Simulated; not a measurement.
## Notes on Mn3GeC

```xyz
10
Lattice="0.0000 5.4364 0.0000 5.4364 0.0000 0.0000 2.7182 2.7182 -4.0763" Properties=species:S:1:pos:R:3 pbc="T T T"
Ge    2.7182    5.4364   -2.0381
Ge    5.4364    2.7182   -2.0381
Mn    1.0873    3.8055    0.0000
Mn    1.6309    1.0873    0.0000
Mn    4.3491    1.6309    0.0000
Mn    3.8055    4.3491    0.0000
C     0.0000    0.0000    0.0000
C     2.7182    2.7182    0.0000
Mn    2.7182    2.7182   -2.0381
Mn    5.4364    5.4364   -2.0381
```

Single point with PBE, no spin polarisation. Cutoff 420 eV, PAW datasets, 8×8×8 Γ-centred k mesh, fermi-dirac filling (width 0.1 eV).

- Electronic structure: It is a metal, with about 19 states/eV a cell as the mean within 0.25 eV of the Fermi level, mostly Mn d (96 %).
- Stress: The pressure is -22.0 GPa (compression positive), so with the atoms held at these fractions the cell would first shrink. The principal stresses -27.8, -19.2, -19.2 GPa differ, so its shape would change too.
- Forces: The largest is on Mn6 (and as large on other atoms): 0.47 eV/Å, components (-0.33, 0.33, 0.00). It makes 101° with the line to a nearest neighbour, C7 at 1.96 Å.
- Formation energy: 0.10 eV an atom against the elements' usual phases (free molecules for gases, crystals otherwise, with no correction for O₂ or N₂), so at this geometry it isn't bound against them. Relaxing would lower it.
- Contacts: Mn–C at 1.96 Å: least valence density 0.76 e/Å³ and ELF 0.39 there. Ge–Mn at 2.55 Å: least valence density 0.35 e/Å³ and ELF 0.44 there. These are pseudo-fields; inside the PAW spheres they differ from the all-electron ones.

Origin: a database entry at a rescaled volume. Caveats: no spin polarisation, so a magnetic state may lie lower; atoms or cell far from equilibrium.

Time and hardware: the run behind this (10 atoms in its input) took 2.5 min on one thread (processor not recorded). The program was a development build.
